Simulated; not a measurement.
Runs of the program on NiI2. Symmetry: R-3m, No. 166, trigonal system. Conventional cell: a = 3.892 Å, b = 3.892 Å, c = 19.634 Å, α = 90.00°, β = 90.00°, γ = 120.00°. Around I (site symmetry 3m) lie 3 Ni at 2.78 Å. Around Ni (site symmetry -3m) lie 6 I at 2.78 Å.

```csv
task,level,cell,k mesh,pressure (GPa),moment (μB),relaxed volume (Å³/atom)
relaxation of cell and atoms,PBEsol+D3(BJ),relaxed,8 × 8 × 8,0.0,1.41,(a)
phonons,PBEsol,as given,6 × 6 × 6,-,1.91,-
relaxation of cell and atoms,BLYP+D3(BJ),relaxed,8 × 8 × 8,0.0,1.97,28.45
relaxation of cell and atoms,PBEsol,relaxed,8 × 8 × 8,0.0,(b),(c)
relaxation of cell and atoms,PBEsol+D4,relaxed,8 × 8 × 8,0.0,1.73,26.14
```

Alike in all rows: potentials or basis built-in PAW; spin collinear, ferromagnetic start; cutoff (eV) 420; smearing fermi-dirac 0.05 eV.

**Question.** Fill in the values left out.

**Answer.** (a) 24.81; (b) 1.90; (c) 28.38.

Caveats: the PAW data sets come from PBE, with cores solved anew for the run's functional, which leaves a small shift of forces and pressure; the plane-wave basis is chosen anew once the cell has moved, so the energies of steps on either side of that aren't comparable (some runs); the volume moved by -13 % from the deposited cell, more than functionals usually miss (some runs); the potentials were made for another functional, which shifts forces and pressure (some runs).

Not every run made on this cell is shown here.

Wall time of the runs: BLYP+D3(BJ) cell relaxation (3 atoms), 1.9 min; PBEsol+D4 cell relaxation (3 atoms), 2.2 min; PBEsol+D3(BJ) cell relaxation (3 atoms), 2.3 min; PBEsol cell relaxation (3 atoms), 2.5 min; PBEsol phonon run, 4.2 min. They ran on 2 threads of Intel Xeon at 2.5 GHz (Skylake/Cascade Lake). The times give a sense of scale, and aren't a controlled comparison. The hosts were shared, and the program was a development build.
